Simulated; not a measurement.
# ZnAg2GeS4: input, output and frames of a trajectory

Computed with an electronic-structure code, DFT PBE, scalar-relativistic, plane waves, PAW. The runs took a 420 eV cutoff, a shifted (0.5, 0.5, 0.5 steps) 2×2×2 mesh and Fermi–Dirac smearing (0.1 eV). The mesh is coarse. No spin polarisation.

16 atoms, starting at 1.04 times the perfect crystal's volume (space group I-4, the cell as given, not relaxed at this level); constant energy, velocities drawn at 1200 K, fixed cell; 39 steps of 6 fs. The run is short and not equilibrated. The time step is on the long side.

The calculation finished and met its thresholds.

Command:
```bash
dft run input.yaml --threads 4 --pin off --max-ram 5120MiB --backend cpu --events-out ev --progress --plain --runs-dir out
```

Input:
```yaml
crystal:
  lattice:
    - [2.9375057438, 2.9375057438, -5.331721981]
    - [2.9375057438, 2.9375057438, 5.331721981]
    - [5.8750114876, -5.8750114876, 0.0]
  atoms:
    - { symbol: Zn, position: [0.0, 0.5, 0.75] }
    - { symbol: Zn, position: [0.5, 0.0, 0.25] }
    - { symbol: Ag, position: [0.5, 0.5, 0.0] }
    - { symbol: Ag, position: [0.0, 0.0, 0.5] }
    - { symbol: Ag, position: [0.0, 0.5, 0.25] }
    - { symbol: Ag, position: [0.5, 0.0, 0.75] }
    - { symbol: Ge, position: [0.0, 0.0, 0.0] }
    - { symbol: Ge, position: [0.5, 0.5, 0.5] }
    - { symbol: S, position: [0.347619, 0.102398, 0.01392] }
    - { symbol: S, position: [0.847619, 0.602398, 0.51392] }
    - { symbol: S, position: [0.897602, 0.652381, 0.98608] }
    - { symbol: S, position: [0.397602, 0.152381, 0.48608] }
    - { symbol: S, position: [0.3634695, 0.6086905, 0.7250085] }
    - { symbol: S, position: [0.8634695, 0.1086905, 0.2250085] }
    - { symbol: S, position: [0.3913095, 0.6365305, 0.2749915] }
    - { symbol: S, position: [0.8913095, 0.1365305, 0.7749915] }
basis:
  ecutwfc: 420
kpoints:
  mp_grid: { grid: [2, 2, 2], shift: [0.5, 0.5, 0.5] }
hamiltonian:
  xc: pbe
scf:
  occupations: { method: fermi_dirac, width: 0.1034 }
  lower_state_search: "off"
  convergence: { dr2_threshold: 1.0e-07 }
output:
  forces: true
  stress: true
md:
  timestep: 6.0
  n_steps: 39
  ensemble: nve
  temperature: 1200.0
  initial_velocities: maxwell_boltzmann
  seed: 41378
```

Output (its end):
```
...
SCF converged after 8 iterations
Free energy (F): -52811.473864 eV
Harris-Foulkes:  -52811.473864 eV  (|F-HF|=7.90e-8)
Internal energy: -52811.470668 eV  (E = F + TS)
E sigma→0 (E₀):  -52811.472266 eV
Entropy (-TS):   -0.003195 eV (-0.200 meV/atom)
Fermi energy:    6.821538 eV
--- Per-component energies (eV) ---
  E_band       = -2001.627397
  E_kinetic    = 3433.575175
  E_local      = -24566.206441  (includes V_loc(G=0)·N_el)
  E_nonlocal   = 2621.441221
  E_hartree    = 10741.320488
  E_xc         = -1929.893319
  E_vxc        = -1856.045480  (∫ρ·V_xc dr)
  E_paw        = -28113.748128  (= ΣΔE_a)
  E_vpaw       = -3117.034599  (= ΣTr[D̂ρ^β])
  E_aug_tail   = 0.001133  (compensation charges beyond the density's cutoff)
  E_ewald      = -14997.960797
  E_smearing   = -0.003195  (= −TS)
  E_closure    = 0.000000  (closes the sum)
  Σ components = -52811.473864   (vs F -52811.473864, Δ=0.00e0)
--- Forces (eV/Å), atoms counted from 1 ---
  atom   1  Zn     0.02082767     0.50914936     0.23535350
  atom   2  Zn    -0.29055344    -0.86395275     0.43123532
  atom   3  Ag     0.16884815    -0.24940472    -0.24645851
  atom   4  Ag    -0.45604078    -0.17653681     0.39490841
  atom   5  Ag    -0.24947893    -0.30983733     0.37886234
  atom   6  Ag    -0.16440682    -0.01175326     0.18242386
  atom   7  Ge    -0.40013445    -0.80430022     0.24313617
  atom   8  Ge    -0.66813800    -0.34603957     0.47666703
  atom   9  S     -0.90992318    -0.32504799     0.08000026
  atom  10  S     -0.56390957     0.00184321     0.17158135
  atom  11  S      0.63375767     0.05891749    -0.38710479
  atom  12  S      0.84824534     0.62838712     0.21868209
  atom  13  S     -0.30742481     0.33602907    -0.71797113
  atom  14  S      0.50643429     1.14236065    -0.56301680
  atom  15  S      0.74356673     0.10073379    -0.20390538
  atom  16  S      1.08835373     0.30946106    -0.69443851
  max |Σ_I F_I| component: 4.48e-5 eV/Å
--- Stress (GPa, compression-positive) ---
       -2.539855       0.174516      -0.634812
        0.174516      -1.971147      -0.633382
       -0.634811      -0.633382      -1.998837
  P = ⅓ Tr σ = -2.1699 GPa (-21.699 kbar)
--- MD trajectory: 39 steps, t = 0.0 → 234.0 fs ---
  final state: T = 455.1 K   F+E_penalty+E_count = -52811.47386366 eV   E_kin = 0.882310 eV
  conserved energy: peak-to-peak 1.781e-2 eV (1.113e-3 eV/atom) over 234.0 fs
```

Frames along the run (Å, eV/Å; dE is the potential energy from the first frame):

```xyz
16
Lattice="2.938 2.938 -5.332 2.938 2.938 5.332 5.875 -5.875 0.000" Properties=species:S:1:pos:R:3:forces:R:3 pbc="T T T" time_fs=0.00 dE_eV=0.0000 T_K=1200
Zn    5.875   -2.938    2.666    0.000    0.000    0.022
Zn    2.938    0.000   -2.666    0.000    0.000    0.022
Ag    2.938    2.938    0.000    0.000    0.000    0.037
Ag    2.938   -2.938    0.000    0.000    0.000    0.037
Ag    2.938    0.000    2.666    0.000    0.000    0.022
Ag    5.875   -2.938   -2.666    0.000    0.000    0.022
Ge    0.000    0.000    0.000    0.000    0.000    0.019
Ge    5.875    0.000    0.000    0.000    0.000    0.019
S     1.404    1.240   -1.307    0.051   -0.004   -0.027
S     7.279    1.240   -1.307    0.051   -0.004   -0.027
S    10.346   -1.240   -1.307   -0.051    0.004   -0.027
S     4.471   -1.240   -1.307   -0.051    0.004   -0.027
S     7.115   -1.404    1.307   -0.021    0.014   -0.023
S     4.178    1.534   -4.024   -0.021    0.014   -0.023
S     4.635    1.404    1.307    0.021   -0.014   -0.023
S     7.572   -1.534   -4.024    0.021   -0.014   -0.023
16
Lattice="2.938 2.938 -5.332 2.938 2.938 5.332 5.875 -5.875 0.000" Properties=species:S:1:pos:R:3:forces:R:3 pbc="T T T" time_fs=18.00 dE_eV=0.6162 T_K=889
Zn    5.826   -2.859    2.666    0.058   -0.361   -0.289
Zn    3.001    0.019   -2.545   -0.445    0.038   -0.389
Ag    2.960    3.015    0.073   -0.347   -0.308    0.231
Ag    3.003   -2.984   -0.087    0.230    0.157    0.214
Ag    2.991    0.008    2.634   -0.223   -0.041    0.080
Ag    5.853   -2.935   -2.643    0.325   -0.235   -0.121
Ge   -0.063   -0.168    0.023   -0.775    1.538   -0.859
Ge    5.870    0.062   -0.080   -0.135   -0.384    0.908
S     1.388    1.193   -1.296   -0.312   -0.173    0.274
S     7.392    1.272   -1.271   -0.927    0.126   -0.082
S    10.097   -1.287   -1.323    1.206    0.183    0.133
S     4.497   -1.291   -1.390    0.194    0.482    0.527
S     7.054   -1.367    1.406    0.032    0.382   -0.789
S     4.129    1.419   -4.182    0.633   -0.435    0.989
S     4.615    1.438    1.337    0.270   -0.168   -0.364
S     7.550   -1.475   -3.984    0.215   -0.801   -0.463
16
Lattice="2.938 2.938 -5.332 2.938 2.938 5.332 5.875 -5.875 0.000" Properties=species:S:1:pos:R:3:forces:R:3 pbc="T T T" time_fs=36.00 dE_eV=1.2034 T_K=588
Zn    5.779   -2.797    2.653    0.087   -0.594   -0.418
Zn    3.043    0.039   -2.443   -0.705    0.180   -0.709
Ag    2.974    3.084    0.153   -0.554   -0.574    0.488
Ag    3.075   -3.026   -0.168    0.435    0.343    0.409
Ag    3.038    0.014    2.605   -0.323   -0.102    0.070
Ag    5.841   -2.939   -2.624    0.545   -0.446   -0.218
Ge   -0.154   -0.276    0.014   -0.122    1.416   -0.553
Ge    5.859    0.109   -0.122   -0.205   -0.434    1.240
S     1.345    1.131   -1.261   -0.360   -0.136    0.204
S     7.420    1.314   -1.243   -1.267   -0.020   -0.300
S     9.959   -1.315   -1.330    1.596    0.387   -0.159
S     4.539   -1.298   -1.423    0.200    0.550    0.781
S     6.996   -1.297    1.432    0.181    0.258   -0.892
S     4.132    1.273   -4.253    0.116    0.190    0.868
S     4.618    1.458    1.332    0.195   -0.135   -0.380
S     7.547   -1.490   -3.984    0.182   -0.882   -0.431
16
Lattice="2.938 2.938 -5.332 2.938 2.938 5.332 5.875 -5.875 0.000" Properties=species:S:1:pos:R:3:forces:R:3 pbc="T T T" time_fs=54.00 dE_eV=1.1787 T_K=597
Zn    5.737   -2.763    2.621    0.075   -0.474   -0.290
Zn    3.053    0.068   -2.373   -0.678    0.177   -0.756
Ag    2.972    3.137    0.246   -0.431   -0.408    0.334
Ag    3.159   -3.059   -0.237    0.293    0.252    0.441
Ag    3.076    0.018    2.577   -0.403   -0.115   -0.042
Ag    5.844   -2.956   -2.611    0.498   -0.441   -0.157
Ge   -0.249   -0.324   -0.018    1.202    0.755    0.240
Ge    5.839    0.138   -0.112   -0.196   -0.225    1.061
S     1.268    1.056   -1.208   -0.116    0.033   -0.076
S     7.333    1.355   -1.247   -0.517   -0.073   -0.652
S     9.967   -1.310   -1.352    0.830    0.083   -0.483
S     4.599   -1.255   -1.385   -0.160    0.157    0.391
S     6.956   -1.206    1.377    0.329   -0.395   -0.232
S     4.147    1.145   -4.241   -0.554    1.039    0.385
S     4.639    1.465    1.294   -0.168    0.065   -0.048
S     7.561   -1.586   -4.026   -0.004   -0.430   -0.115
16
Lattice="2.938 2.938 -5.332 2.938 2.938 5.332 5.875 -5.875 0.000" Properties=species:S:1:pos:R:3:forces:R:3 pbc="T T T" time_fs=72.00 dE_eV=1.2824 T_K=545
Zn    5.698   -2.751    2.576    0.087   -0.341   -0.041
Zn    3.031    0.105   -2.339   -0.503    0.034   -0.559
Ag    2.957    3.179    0.348   -0.183   -0.116   -0.074
Ag    3.251   -3.085   -0.294   -0.073    0.019    0.365
Ag    3.102    0.019    2.548   -0.587    0.065   -0.225
Ag    5.860   -2.985   -2.602    0.308   -0.309   -0.011
Ge   -0.294   -0.340   -0.041    1.850    0.031    0.580
Ge    5.812    0.159   -0.059    0.080    0.243    0.302
S     1.183    0.986   -1.163    0.458    0.436   -0.455
S     7.198    1.389   -1.309    0.526   -0.176   -0.488
S    10.054   -1.299   -1.421   -0.247   -0.435   -0.656
S     4.640   -1.199   -1.313   -0.771   -0.457   -0.414
S     6.949   -1.154    1.302    0.605   -1.024    0.660
S     4.112    1.114   -4.191   -0.527    1.162    0.039
S     4.643    1.480    1.253   -0.564    0.405    0.492
S     7.572   -1.721   -4.076   -0.459    0.463    0.485
16
Lattice="2.938 2.938 -5.332 2.938 2.938 5.332 5.875 -5.875 0.000" Properties=species:S:1:pos:R:3:forces:R:3 pbc="T T T" time_fs=90.00 dE_eV=1.2408 T_K=565
Zn    5.664   -2.756    2.528    0.172   -0.451    0.161
Zn    2.985    0.143   -2.332   -0.331   -0.146   -0.359
Ag    2.938    3.217    0.448    0.055   -0.023   -0.489
Ag    3.341   -3.110   -0.340   -0.266   -0.201    0.317
Ag    3.111    0.022    2.512   -0.857    0.351   -0.363
Ag    5.886   -3.023   -2.593    0.125   -0.203    0.132
Ge   -0.265   -0.355   -0.042    0.878   -0.474    0.075
Ge    5.789    0.187    0.007    0.384    0.062   -0.384
S     1.141    0.959   -1.160    0.766    0.795   -0.515
S     7.109    1.403   -1.415    0.910   -0.610    0.304
S    10.126   -1.324   -1.546   -0.313   -0.203    0.031
S     4.612   -1.180   -1.274   -0.680   -0.267   -0.521
S     6.995   -1.193    1.283    0.037   -0.535    0.616
S     4.029    1.191   -4.136   -0.007    0.676   -0.088
S     4.597    1.531    1.255   -0.286    0.290    0.546
S     7.541   -1.814   -4.082   -0.588    0.938    0.537
16
Lattice="2.938 2.938 -5.332 2.938 2.938 5.332 5.875 -5.875 0.000" Properties=species:S:1:pos:R:3:forces:R:3 pbc="T T T" time_fs=108.00 dE_eV=1.3161 T_K=527
Zn    5.637   -2.784    2.488    0.217   -0.765    0.170
Zn    2.924    0.174   -2.342   -0.024   -0.381   -0.374
Ag    2.920    3.253    0.534    0.377   -0.172   -0.903
Ag    3.424   -3.141   -0.377   -0.298   -0.387    0.344
Ag    3.096    0.033    2.467   -0.809    0.150   -0.127
Ag    5.915   -3.068   -2.581   -0.098   -0.087    0.237
Ge   -0.200   -0.383   -0.041   -0.760    0.780   -0.812
Ge    5.780    0.218    0.058    0.221   -0.434   -0.658
S     1.165    1.005   -1.201    0.130    0.570    0.231
S     7.103    1.362   -1.494    0.562   -0.443    0.735
S    10.168   -1.367   -1.668   -0.079    0.254    0.887
S     4.522   -1.184   -1.284   -0.036    0.429   -0.135
S     7.040   -1.279    1.323   -1.000    0.541    0.230
S     3.950    1.330   -4.084    0.981   -0.376    0.418
S     4.527    1.607    1.307    0.542   -0.263    0.082
S     7.459   -1.822   -4.044    0.074    0.585   -0.324
16
Lattice="2.938 2.938 -5.332 2.938 2.938 5.332 5.875 -5.875 0.000" Properties=species:S:1:pos:R:3:forces:R:3 pbc="T T T" time_fs=126.00 dE_eV=1.4285 T_K=471
Zn    5.621   -2.847    2.455    0.101   -0.967    0.143
Zn    2.861    0.188   -2.371    0.219   -0.438   -0.472
Ag    2.912    3.285    0.594    0.375   -0.147   -0.961
Ag    3.498   -3.182   -0.404   -0.324   -0.210    0.216
Ag    3.058    0.049    2.418   -0.516   -0.353    0.164
Ag    5.942   -3.114   -2.562   -0.331    0.199    0.058
Ge   -0.163   -0.380   -0.072   -0.963    1.258   -0.727
Ge    5.780    0.231    0.082   -0.071   -0.557   -0.754
S     1.204    1.104   -1.219   -0.291    0.069    0.963
S     7.150    1.281   -1.504    0.015    0.184    0.712
S    10.201   -1.388   -1.707   -0.044    0.413    1.208
S     4.427   -1.151   -1.307    0.420    0.501    0.195
S     6.997   -1.319    1.385   -0.951    0.911   -0.064
S     3.959    1.440   -3.996    0.930   -0.404    0.197
S     4.507    1.660    1.368    0.895   -0.546   -0.273
S     7.382   -1.774   -4.032    0.535    0.088   -0.607
16
Lattice="2.938 2.938 -5.332 2.938 2.938 5.332 5.875 -5.875 0.000" Properties=species:S:1:pos:R:3:forces:R:3 pbc="T T T" time_fs=144.00 dE_eV=1.1462 T_K=613
Zn    5.609   -2.955    2.430   -0.054   -0.649    0.266
Zn    2.807    0.182   -2.421    0.172    0.046   -0.323
Ag    2.914    3.313    0.628    0.048    0.035   -0.591
Ag    3.563   -3.229   -0.426   -0.454    0.401   -0.248
Ag    3.005    0.055    2.373   -0.233   -0.396    0.216
Ag    5.959   -3.154   -2.543   -0.476    0.511   -0.349
Ge   -0.164   -0.327   -0.130    0.048    0.774    0.723
Ge    5.778    0.220    0.073   -0.231   -0.363   -0.808
S     1.222    1.210   -1.150    0.168   -0.397    0.783
S     7.202    1.215   -1.446   -0.096    0.412    0.451
S    10.229   -1.371   -1.633   -0.186    0.198    0.813
S     4.371   -1.073   -1.311    0.561    0.002    0.437
S     6.868   -1.276    1.442    0.050    0.375   -0.135
S     4.049    1.515   -3.896   -0.226    0.107   -0.816
S     4.567    1.662    1.404    0.352   -0.438   -0.367
S     7.354   -1.719   -4.074    0.558   -0.619   -0.052
16
Lattice="2.938 2.938 -5.332 2.938 2.938 5.332 5.875 -5.875 0.000" Properties=species:S:1:pos:R:3:forces:R:3 pbc="T T T" time_fs=162.00 dE_eV=1.1856 T_K=594
Zn    5.596   -3.092    2.418    0.071    0.203    0.529
Zn    2.763    0.179   -2.486    0.391    0.539   -0.023
Ag    2.919    3.342    0.644   -0.077    0.067   -0.283
Ag    3.614   -3.264   -0.454   -0.578    0.795   -0.558
Ag    2.945    0.051    2.335    0.220    0.029    0.328
Ag    5.963   -3.181   -2.532   -0.412    0.381   -0.393
Ge   -0.163   -0.240   -0.157    0.780    0.377    1.690
Ge    5.768    0.195    0.030    0.026    0.026   -0.543
S     1.255    1.282   -1.012    0.569   -0.228   -0.183
S     7.248    1.187   -1.348    0.120    0.315   -0.162
S    10.237   -1.337   -1.484   -0.454   -0.270   -0.042
S     4.365   -0.995   -1.277    0.134   -0.507    0.089
S     6.741   -1.200    1.491    0.754   -0.517    0.269
S     4.120    1.593   -3.869   -1.118   -0.239   -1.048
S     4.658    1.623    1.407   -0.587   -0.103   -0.179
S     7.378   -1.721   -4.120    0.161   -0.868    0.509
16
Lattice="2.938 2.938 -5.332 2.938 2.938 5.332 5.875 -5.875 0.000" Properties=species:S:1:pos:R:3:forces:R:3 pbc="T T T" time_fs=180.00 dE_eV=1.3317 T_K=519
Zn    5.586   -3.220    2.432    0.382    0.886    0.819
Zn    2.737    0.200   -2.553    0.500    0.550    0.117
Ag    2.921    3.373    0.652   -0.120    0.048   -0.113
Ag    3.650   -3.278   -0.498   -0.445    0.543   -0.298
Ag    2.892    0.048    2.307    0.399    0.262    0.443
Ag    5.954   -3.197   -2.532   -0.310    0.050   -0.141
Ge   -0.132   -0.138   -0.119    0.698   -0.492    0.904
Ge    5.760    0.171   -0.033    0.787    0.324    0.473
S     1.341    1.333   -0.889    0.453    0.079   -0.952
S     7.303    1.189   -1.264    0.114    0.097   -0.646
S    10.206   -1.326   -1.335   -0.138   -0.229   -0.393
S     4.369   -0.965   -1.238   -0.550   -0.850   -0.640
S     6.683   -1.168    1.561    0.759   -0.767    0.166
S     4.090    1.647   -3.939   -0.859   -0.718   -0.491
S     4.697    1.574    1.393   -0.977    0.162    0.094
S     7.413   -1.798   -4.120   -0.693    0.056    0.659
16
Lattice="2.938 2.938 -5.332 2.938 2.938 5.332 5.875 -5.875 0.000" Properties=species:S:1:pos:R:3:forces:R:3 pbc="T T T" time_fs=198.00 dE_eV=1.4005 T_K=483
Zn    5.595   -3.308    2.483    0.511    0.994    0.881
Zn    2.734    0.245   -2.615    0.207    0.078    0.180
Ag    2.920    3.405    0.656   -0.187   -0.017   -0.005
Ag    3.672   -3.276   -0.550   -0.311    0.091    0.068
Ag    2.848    0.051    2.290    0.063    0.070    0.407
Ag    5.937   -3.211   -2.537   -0.318   -0.174    0.141
Ge   -0.073   -0.054   -0.044   -0.286   -0.271   -0.839
Ge    5.783    0.159   -0.078    0.549    0.063    0.997
S     1.465    1.388   -0.853   -0.232   -0.115   -0.865
S     7.366    1.200   -1.239   -0.257   -0.154   -0.638
S    10.164   -1.334   -1.223    0.429    0.148   -0.556
S     4.330   -1.011   -1.254   -0.082   -0.213   -0.497
S     6.695   -1.208    1.645    0.374   -0.448   -0.412
S     3.989    1.631   -4.050    0.846   -1.177    0.745
S     4.646    1.538    1.385   -0.526    0.130    0.059
S     7.387   -1.870   -4.059   -0.779    0.996    0.333
16
Lattice="2.938 2.938 -5.332 2.938 2.938 5.332 5.875 -5.875 0.000" Properties=species:S:1:pos:R:3:forces:R:3 pbc="T T T" time_fs=216.00 dE_eV=1.4846 T_K=440
Zn    5.626   -3.350    2.576    0.319    0.756    0.659
Zn    2.740    0.293   -2.667   -0.232   -0.611    0.445
Ag    2.913    3.436    0.660   -0.153   -0.122   -0.006
Ag    3.685   -3.272   -0.600   -0.362   -0.262    0.349
Ag    2.807    0.056    2.286   -0.209   -0.177    0.400
Ag    5.910   -3.230   -2.537   -0.346   -0.249    0.352
Ge   -0.026    0.019    0.001   -0.807   -0.073   -0.529
Ge    5.827    0.149   -0.082   -0.287   -0.308    0.840
S     1.568    1.431   -0.897   -0.833   -0.391   -0.315
S     7.406    1.197   -1.274   -0.531   -0.196   -0.292
S    10.160   -1.329   -1.165    0.681    0.271   -0.648
S     4.284   -1.075   -1.317    0.704    0.654   -0.053
S     6.745   -1.291    1.689    0.008   -0.069   -0.764
S     3.958    1.511   -4.104    1.322   -0.221    0.259
S     4.547    1.515    1.382    0.255    0.085   -0.132
S     7.296   -1.853   -3.971    0.471    0.913   -0.564
16
Lattice="2.938 2.938 -5.332 2.938 2.938 5.332 5.875 -5.875 0.000" Properties=species:S:1:pos:R:3:forces:R:3 pbc="T T T" time_fs=234.00 dE_eV=1.4579 T_K=455
Zn    5.673   -3.355    2.700    0.021    0.509    0.235
Zn    2.736    0.314   -2.698   -0.291   -0.864    0.431
Ag    2.903    3.464    0.664    0.169   -0.249   -0.246
Ag    3.687   -3.274   -0.640   -0.456   -0.177    0.395
Ag    2.760    0.056    2.293   -0.249   -0.310    0.379
Ag    5.874   -3.256   -2.528   -0.164   -0.012    0.182
Ge   -0.010    0.085    0.025   -0.400   -0.804    0.243
Ge    5.861    0.127   -0.051   -0.668   -0.346    0.477
S     1.594    1.438   -0.974   -0.910   -0.325    0.080
S     7.395    1.178   -1.337   -0.564    0.002    0.172
S    10.221   -1.301   -1.167    0.634    0.059   -0.387
S     4.302   -1.083   -1.386    0.848    0.628    0.219
S     6.796   -1.380    1.663   -0.307    0.336   -0.718
S     4.049    1.373   -4.134    0.506    1.142   -0.563
S     4.470    1.500    1.367    0.744    0.101   -0.204
S     7.245   -1.751   -3.931    1.088    0.309   -0.694
```

Wall-clock times with 16 atoms in the input: PBE single point, 2.6 s; PBE dynamics run, 82 s. They ran on 4 threads (processor not recorded). This isn't a like-for-like benchmark. The program was a development build.
